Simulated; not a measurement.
**K₃B₆ClO₁₀: levels and charges under dearer methods**

A database entry relaxed whole under r2SCAN at zero pressure (R3m, No. 160):

```
K B Cl O
1.0
     5.03646    2.90780    2.95134
    -5.03646    2.90780    2.95134
     0.00000   -5.81560    2.95134
K B Cl O
3 6 1 10
Direct
  0.38376 0.92231 0.38376
  0.38376 0.38376 0.92231
  0.92231 0.38376 0.38376
  0.81152 0.07341 0.81152
  0.81152 0.81152 0.07341
  0.07341 0.81152 0.81152
  0.93441 0.93441 0.48274
  0.48274 0.93441 0.93441
  0.93441 0.48274 0.93441
  0.43976 0.43976 0.43976
  0.81951 0.05494 0.58649
  0.58649 0.81951 0.05494
  0.05494 0.58649 0.81951
  0.58649 0.05494 0.81951
  0.05494 0.81951 0.58649
  0.81951 0.58649 0.05494
  0.94538 0.94538 0.27702
  0.27702 0.94538 0.94538
  0.94538 0.27702 0.94538
  0.89033 0.89033 0.89033
```

Its volume is 12.97 Å³ an atom, +0.4 % against the entry's 12.91, a measured cell (2011, 293 K).

Single points on this cell with plane-wave PAW DFT (r2SCAN 500 eV, hybrids 420 eV; fermi-dirac occupations of width 0.020 eV; no moments): r2SCAN on a 6×6×6 Γ-centred mesh; HSE06 on a 2×2×2 Γ-centred mesh; PBE0 on a 2×2×2 Γ-centred mesh.

Question: What does each level give for gap and charges?

Answer: The runs give:

```csv
level,"gap (eV), or kind",pressure (GPa),Bader charge of K (e),Bader charge of B (e),Bader charge of Cl (e),Bader charge of O (e)
r2SCAN,6.11,0.0,+0.87,+2.43,-0.85,-1.64
HSE06,6.93,-0.2,+0.88,+2.42,-0.86,-1.63
PBE0,7.69,-0.2,+0.88,+2.42,-0.86,-1.63
```

Under r2SCAN the gap is 6.11 eV, over mesh and band path. HSE06 moves it by +0.82 eV and PBE0 by +1.58 eV; PBE0 keeps its exact exchange at long range, which widens the gap over HSE06's by 0.76 eV on their common mesh.

Caveats: the relaxation kept the start's symmetry; HSE06 is read on its mesh and at the zone's corners, PBE0 on its mesh alone; hybrid pressures are good to a few tenths of a GPa; pressure is positive in compression.

Cost: 4 timed runs behind this (inputs of 20 atoms) needed 30 to 69 s of wall time each, on 6 threads of Intel Xeon 6975P-C (Granite Rapids). Launch command: `dft run input.yaml --threads 6 --pin off --max-ram 14336MiB --backend cpu --events-out ev --progress --plain --runs-dir out`. The hosts were shared, so the times are rough. The program was a development build.
